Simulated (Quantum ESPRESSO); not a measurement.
Input of a Quantum ESPRESSO 7.5 run:

The input pw.in:

```
&CONTROL
  calculation = 'scf'
  prefix = 'pwscf'
  outdir = './tmp'
  pseudo_dir = './pseudo'
  tprnfor = .true.
  tstress = .true.
  disk_io = 'low'
/
&SYSTEM
  ibrav = 0
  nat = 4
  ntyp = 2
  ecutwfc = 56
  ecutrho = 448
  nbnd = 24
  occupations = 'smearing'
  smearing = 'fd'
  degauss = 0.00367493
/
&ELECTRONS
  conv_thr = 8d-10
  electron_maxstep = 120
  mixing_beta = 0.5
/
ATOMIC_SPECIES
W    183.8400 w_lda_v1.2.uspp.F.UPF
O     15.9990 o_lda_v1.2.uspp.F.UPF
CELL_PARAMETERS angstrom
   3.8062047500    0.0000000000    0.0000000000
   0.0000000000    3.8062047500    0.0000000000
   0.0000000000    0.0000000000    3.8062047500
ATOMIC_POSITIONS crystal
W      0.0000000000    0.0000000000    0.0000000000
O      0.5000000000    0.0000000000    0.0000000000
O      0.0000000000    0.5000000000    0.0000000000
O      0.0000000000    0.0000000000    0.5000000000
K_POINTS automatic
7 7 7 0 0 0
```

Contents of bands.in:

```
&CONTROL
  calculation = 'bands'
  prefix = 'pwscf'
  outdir = './tmp'
  pseudo_dir = './pseudo'
  disk_io = 'low'
  verbosity = 'high'
/
&SYSTEM
  ibrav = 0
  nat = 4
  ntyp = 2
  ecutwfc = 56
  ecutrho = 448
  nbnd = 24
  occupations = 'smearing'
  smearing = 'fd'
  degauss = 0.00367493
/
&ELECTRONS
  conv_thr = 1d-08
  electron_maxstep = 120
  mixing_beta = 0.5
  diago_full_acc = .true.
  startingwfc = 'random'
/
ATOMIC_SPECIES
W    183.8400 w_lda_v1.2.uspp.F.UPF
O     15.9990 o_lda_v1.2.uspp.F.UPF
CELL_PARAMETERS angstrom
   3.8062047500    0.0000000000    0.0000000000
   0.0000000000    3.8062047500    0.0000000000
   0.0000000000    0.0000000000    3.8062047500
ATOMIC_POSITIONS crystal
W      0.0000000000    0.0000000000    0.0000000000
O      0.5000000000    0.0000000000    0.0000000000
O      0.0000000000    0.5000000000    0.0000000000
O      0.0000000000    0.0000000000    0.5000000000
K_POINTS crystal
60
 0.0000000000  0.0000000000  0.0000000000 1
 0.0000000000  0.0714285714  0.0000000000 1
 0.0000000000  0.1428571429  0.0000000000 1
 0.0000000000  0.2142857143  0.0000000000 1
 0.0000000000  0.2857142857  0.0000000000 1
 0.0000000000  0.3571428571  0.0000000000 1
 0.0000000000  0.4285714286  0.0000000000 1
 0.0000000000  0.5000000000  0.0000000000 1
 0.0714285714  0.5000000000  0.0000000000 1
 0.1428571429  0.5000000000  0.0000000000 1
 0.2142857143  0.5000000000  0.0000000000 1
 0.2857142857  0.5000000000  0.0000000000 1
 0.3571428571  0.5000000000  0.0000000000 1
 0.4285714286  0.5000000000  0.0000000000 1
 0.5000000000  0.5000000000  0.0000000000 1
 0.4545454545  0.4545454545  0.0000000000 1
 0.4090909091  0.4090909091  0.0000000000 1
 0.3636363636  0.3636363636  0.0000000000 1
 0.3181818182  0.3181818182  0.0000000000 1
 0.2727272727  0.2727272727  0.0000000000 1
 0.2272727273  0.2272727273  0.0000000000 1
 0.1818181818  0.1818181818  0.0000000000 1
 0.1363636364  0.1363636364  0.0000000000 1
 0.0909090909  0.0909090909  0.0000000000 1
 0.0454545455  0.0454545455  0.0000000000 1
 0.0000000000  0.0000000000  0.0000000000 1
 0.0357142857  0.0357142857  0.0357142857 1
 0.0714285714  0.0714285714  0.0714285714 1
 0.1071428571  0.1071428571  0.1071428571 1
 0.1428571429  0.1428571429  0.1428571429 1
 0.1785714286  0.1785714286  0.1785714286 1
 0.2142857143  0.2142857143  0.2142857143 1
 0.2500000000  0.2500000000  0.2500000000 1
 0.2857142857  0.2857142857  0.2857142857 1
 0.3214285714  0.3214285714  0.3214285714 1
 0.3571428571  0.3571428571  0.3571428571 1
 0.3928571429  0.3928571429  0.3928571429 1
 0.4285714286  0.4285714286  0.4285714286 1
 0.4642857143  0.4642857143  0.4642857143 1
 0.5000000000  0.5000000000  0.5000000000 1
 0.4545454545  0.5000000000  0.4545454545 1
 0.4090909091  0.5000000000  0.4090909091 1
 0.3636363636  0.5000000000  0.3636363636 1
 0.3181818182  0.5000000000  0.3181818182 1
 0.2727272727  0.5000000000  0.2727272727 1
 0.2272727273  0.5000000000  0.2272727273 1
 0.1818181818  0.5000000000  0.1818181818 1
 0.1363636364  0.5000000000  0.1363636364 1
 0.0909090909  0.5000000000  0.0909090909 1
 0.0454545455  0.5000000000  0.0454545455 1
 0.0000000000  0.5000000000  0.0000000000 1
 0.5000000000  0.5000000000  0.0000000000 1
 0.5000000000  0.5000000000  0.0625000000 1
 0.5000000000  0.5000000000  0.1250000000 1
 0.5000000000  0.5000000000  0.1875000000 1
 0.5000000000  0.5000000000  0.2500000000 1
 0.5000000000  0.5000000000  0.3125000000 1
 0.5000000000  0.5000000000  0.3750000000 1
 0.5000000000  0.5000000000  0.4375000000 1
 0.5000000000  0.5000000000  0.5000000000 1
```

Potentials or basis: GBRV 1.5 LDA.

Run with:

```bash
$ OMP_NUM_THREADS=1 mpirun -n 2 pw.x -nk 2 -in pw.in > pw.out
$ OMP_NUM_THREADS=1 mpirun -n 2 pw.x -nk 2 -in bands.in > bands.out
```

(1) Estimate the pressure.

(2) Estimate the band gap along the path.

(3) Estimate the band gap on the k mesh.

Results:

(1) -3.8 GPa.

(2) 0.54 eV, indirect (least direct gap 1.58 eV).

(3) 0.60 eV, indirect (least direct gap 1.58 eV).

Caveat: spin-orbit coupling is left out, which moves the levels of the heavy elements.

Cost: the LDA band structure behind this (4 atoms in its input) needed 64 s of wall time on 2 MPI ranks of Intel Xeon Platinum 8259CL (Skylake/Cascade Lake). The host was shared, so the time is rough.
